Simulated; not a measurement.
CaHCl (started from an entry of an open crystallographic database) with hydrogen sites as listed, relaxed with r2SCAN+rVV10. It is tetragonal, P4/nmm (No. 129); a = 3.799 Å, c = 6.808 Å in the conventional setting, 16.37 Å³ an atom. Ca has 4 H at 2.31 Å and 5 Cl at 2.89–3.11 Å; H has 4 Ca at 2.31 Å and 4 Cl at 3.04 Å; Cl has 5 Ca at 2.89–3.11 Å and 4 H at 3.04 Å.

The axes x, y and z are those of this cell:
```xyz
6
Lattice="3.7990 0.0000 0.0000 0.0000 3.7990 0.0000 0.0000 0.0000 6.8076" Properties=species:S:1:pos:R:3 pbc="T T T"
Ca    0.0000    1.8995    1.3176
Ca    1.8995    0.0000    5.4900
H     0.0000    0.0000    0.0000
H     1.8995    1.8995    0.0000
Cl    0.0000    1.8995    4.4311
Cl    1.8995    0.0000    2.3766
```

Unstrained: With PBE the valence top lies at k = (-0.062, -0.062, -1/2) and the conduction bottom at Z, 3.770 eV higher; the smallest vertical gap, at Z, is 3.774 eV. Least and direct gap differ so little that the kind isn't settled. r2SCAN gives a direct gap of 4.223 eV at Z. With HSE06 the gap is 4.943 eV and direct, at Z. Meshes: PBE 6×6×4, r2SCAN 6×6×4, HSE06 4×4×2. Strains are changes of length per length. After each strain the atoms were relaxed again with r2SCAN+rVV10 within the symmetry that the strain leaves, so tilts or polar shifts that break it weren't tested; points keep the names that they have in the unstrained zone. Calculated for a static, non-magnetic cell.

(1) Apply isotropic -5.29 % on every length. How far does the gap move, against the unstrained cell?

(2) Estimate what uniaxial -3.98 % along z, other directions held does to the gap.

(3) For epitaxial +3.89 % in the xy plane, how far does the free direction move, and what happens to the gap?

(4) Order the strained cells by their HSE06 gap, smallest first.
A. isotropic -5.29 % on every length
B. uniaxial -3.98 % along z, other directions held
C. epitaxial +3.89 % in the xy plane

Answers

(1) PBE: the gap goes from 3.770 to 3.634 eV (-0.136 eV); the edges go from (-0.062, -0.062, -1/2) → Z to (-0.109, 0.109, -1/2) → Z. r2SCAN: the gap goes from 4.223 to 4.102 eV (-0.121 eV); it turns from direct (Z) to indirect ((-0.109, 0.109, -1/2) → Z); least and direct gap lie within 0.04 eV, so its kind isn't settled. HSE06: the gap goes from 4.943 to 4.818 eV (-0.125 eV); it turns from direct (Z) to indirect ((-0.109, 0.109, -1/2) → Z); least and direct gap lie within 0.04 eV, so its kind isn't settled.

(2) PBE: the gap goes from 3.770 to 3.825 eV (+0.055 eV); the edges go from (-0.062, -0.062, -1/2) → Z to (-0.109, -0.109, -1/2) → Z. r2SCAN: the gap goes from 4.223 to 4.293 eV (+0.070 eV); it turns from direct (Z) to indirect ((-0.109, -0.109, -1/2) → Z); least and direct gap lie within 0.04 eV, so its kind isn't settled. HSE06: the gap goes from 4.943 to 5.029 eV (+0.086 eV); least and direct gap lie within 0.04 eV, so its kind isn't settled.

(3) The normal strain at zero normal stress is -4.21 %, 1.08 of the in-plane strain with the sign turned. PBE: the gap goes from 3.770 to 3.968 eV (+0.198 eV); the edges go from (-0.062, -0.062, -1/2) → Z to (-1/8, 1/8, -1/2) → Z. r2SCAN: the gap goes from 4.223 to 4.441 eV (+0.218 eV); it turns from direct (Z) to indirect ((-1/8, 1/8, -1/2) → Z); least and direct gap lie within 0.04 eV, so its kind isn't settled. HSE06: the gap goes from 4.943 to 5.196 eV (+0.253 eV); it turns from direct (Z) to indirect ((-1/8, 1/8, -1/2) → Z); least and direct gap lie within 0.04 eV, so its kind isn't settled.

(4) A (4.82 eV), B (5.03 eV), C (5.20 eV).

Where an edge lies off the special points, it is a point of the mesh or the k point where a search put PBE's edge or least direct gap, reused for the other functionals, whose own edges may lie a little apart.

Coordinates of k points refer to the reciprocal vectors of the primitive cell of the runs.

The meshes of the hybrids are coarse, so their gaps aren't converged to the digits shown.

Wall-clock times with 6 atoms in the input: PBE single point (4 runs), 1.5 to 1.7 s each; r2SCAN single point (4 runs), 3.5 to 4.1 s each; HSE06 single point (4 runs), 20 to 28 s each. They ran on 4 threads of Arm Neoverse V1. Launch command: `dft run input.yaml --threads 4 --pin off --max-ram 4608MiB --backend cpu --events-out ev --progress --plain --runs-dir out`. This isn't a like-for-like benchmark. The hosts were shared with other jobs. The program was a development build.
